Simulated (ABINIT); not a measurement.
Crystal: YN.

```
Y N
1.0
     0.00000    2.43850    2.43850
     2.43850    0.00000    2.43850
     2.43850    2.43850    0.00000
Y N
1 1
Direct
  0.00000 0.00000 0.00000
  0.50000 0.50000 0.50000
```

Base run:

```yaml
Program: ABINIT 10.8.3 (patched build)
Functional: LDA
Potentials_or_basis: JTH PAW LDA v2.0
Cutoff: 707 eV
k_mesh: 9 × 9 × 9
Occupations: fermi-dirac, width 0.05 eV
Spin: no spin polarisation
```

Its results: band gap on the k mesh 0.15 eV, indirect (least direct gap 0.55 eV).

The run is repeated on the same cell with these changes: functional from LDA to TB-mBJ; cutoff from 707 eV to 844 eV; fine-grid cutoff from 1306.15 eV to 1442.2 eV. What comes out?

Band gap on the k mesh 1.22 eV, indirect (least direct gap 1.58 eV).

Caveats: the constant c of TB-mBJ comes from the pseudo density here, which moves gaps by up to 0.3 eV between sets of potentials (some runs).

A k mesh can miss the band edges.

Wall time of the runs with 2 atoms in the input: LDA band structure, 56 s; TB-mBJ band structure, 9.4 min. They ran on one thread of Intel Xeon Platinum 8259CL (Skylake/Cascade Lake). Launch command: `abinit run.abi > log 2>&1`. This isn't a like-for-like benchmark. The hosts were shared with other jobs.
